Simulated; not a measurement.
All cells below were computed with r2SCAN (plane-wave PAW, no spin polarisation, atoms fixed as given).

Task: Rank them by pressure, from most stretched to most compressed.
A.
W (500 eV, 15×15×15 mesh on the cell that ran, as a rule the primitive one, fermi-dirac 0.1 eV)
```
W
1.0
    -1.58439    1.58439    1.58439
     1.58439   -1.58439    1.58439
     1.58439    1.58439   -1.58439
W
1
Direct
  0.00000 0.00000 0.00000
```
B.
WCl3 (500 eV, 6×6×6 mesh on the cell that ran, as a rule the primitive one, fermi-dirac 0.1 eV)
```
Cl W
1.0
     6.21322    0.00000    0.00000
    -3.10661    5.38081    0.00000
    -3.10661    1.79360    5.92374
Cl W
6 2
Direct
  0.72330 0.92170 0.23550
  0.07830 0.56610 0.23550
  0.43390 0.27670 0.23550
  0.27670 0.07830 0.76450
  0.92170 0.43390 0.76450
  0.56610 0.72330 0.76450
  0.33339 0.66661 0.00017
  0.66661 0.33339 0.99983
```
C.
SrAgBi (500 eV, 6×6×3 mesh on the cell that ran, as a rule the primitive one, gaussian 0.0182 eV)
```cif
data_structure
_symmetry_space_group_name_H-M 'P6_3/mmc'
_symmetry_Int_Tables_number 194
_cell_length_a 4.7840
_cell_length_b 4.7840
_cell_length_c 8.6572
_cell_angle_alpha 90.000
_cell_angle_beta 90.000
_cell_angle_gamma 120.000
_cell_volume 171.59
loop_
_atom_site_label
_atom_site_type_symbol
_atom_site_symmetry_multiplicity
_atom_site_Wyckoff_symbol
_atom_site_fract_x
_atom_site_fract_y
_atom_site_fract_z
_atom_site_occupancy
Sr1 Sr 2 d 0.33333 0.66667 0.75000 1
Ag1 Ag 2 a 0.00000 0.00000 0.50000 1
Bi1 Bi 2 c 0.33333 0.66667 0.25000 1
```

Result: B (-3.5 GPa), A (0.0 GPa), C (12.3 GPa).

Origins: W, a database entry at a rescaled volume; WCl3, a known structure type with other elements, at an estimated volume; SrAgBi, a known structure type with other elements, at an estimated volume. Caveats for one or more cells: many states at the Fermi level without spin polarisation, so a magnetic state may lie lower.

Cost: 3 timed runs behind this took 11 s to 2.8 min of wall time each, on one thread (processor not recorded). The program was a development build.
